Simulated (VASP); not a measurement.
The system is ZrSiO4 (Zircon).

```
Zr Si O
1.0
    -3.30350    3.30350    2.99100
     3.30350   -3.30350    2.99100
     3.30350    3.30350   -2.99100
Zr Si O
2 2 8
Direct
  0.00000 0.00000 0.00000
  0.75000 0.25000 0.50000
  0.50000 0.50000 0.00000
  0.25000 0.75000 0.50000
  0.67970 0.49580 0.81610
  0.24580 0.92970 0.31610
  0.67970 0.86360 0.18390
  0.61360 0.92970 0.68390
  0.07030 0.38640 0.31610
  0.50420 0.32030 0.18390
  0.07030 0.75420 0.68390
  0.13640 0.32030 0.81610
```

```yaml
Program: VASP 6.6.1
Task: single point
Functional: PBE
Potentials_or_basis: VASP PAW PBE potentials, release 64 (Zr_sv, Si, O)
Cutoff: 520 eV
k_mesh: 6 × 6 × 6
Occupations: fermi-dirac, width 0.05 eV
Spin: no spin polarisation
```

On this cell: pressure 7.0 GPa; largest force 0.371 eV/Å; band gap on the k mesh 4.74 eV, indirect (least direct gap 4.97 eV).

The same run follows on a disturbed copy (atoms moved at random, drawn with an rms of 0.05 Å):

```
CELL_PARAMETERS angstrom
-3.30350 3.30350 2.99100
3.30350 -3.30350 2.99100
3.30350 3.30350 -2.99100
ATOMIC_POSITIONS crystal
Zr 0.99566 0.99453 0.99486
Zr 0.73653 0.24579 0.49790
Si 0.49394 0.49507 0.00085
Si 0.24482 0.74850 0.50570
O 0.68408 0.49568 0.81706
O 0.24707 0.93549 0.31940
O 0.67973 0.86437 0.18450
O 0.63167 0.93568 0.70006
O 0.07510 0.38991 0.32499
O 0.50851 0.32425 0.19213
O 0.06089 0.75163 0.69304
O 0.14529 0.33006 0.82989
```

Question: What changes?

Answer: The energy moves by +34.2 meV/atom; pressure 7.0 GPa; largest force 3.389 eV/Å; band gap on the k mesh 4.80 eV, indirect (least direct gap 5.08 eV).

Forces in eV/Å, atoms in the order of the input:
```
Zr   1.181  0.692  0.011
Zr  -0.523  0.964  0.616
Si  -0.014  1.344  2.481
Si   0.359  0.777  1.320
O    0.761  0.043 -1.026
O    0.111  1.210 -0.936
O   -0.022  0.130 -0.218
O    0.178 -3.003 -1.562
O   -0.266 -0.051 -0.335
O   -0.212  0.097 -0.104
O   -1.310  0.030  1.305
O   -0.245 -2.233 -1.553
```

Stress tensor (GPa, compression positive):
```
6.21 0.01 1.28
0.01 7.67 1.00
1.28 1.00 7.10
```

A k mesh can miss the band edges.

Of two timed runs behind this (PBE single point; inputs of 12 atoms), the shorter took 5.1 min of wall time and the longer 19 min, on one MPI rank of Intel Xeon Platinum 8375C (Ice Lake). Launch command: `mpirun -np 1 vasp_std > vasp.out`. The hosts were shared with other jobs.
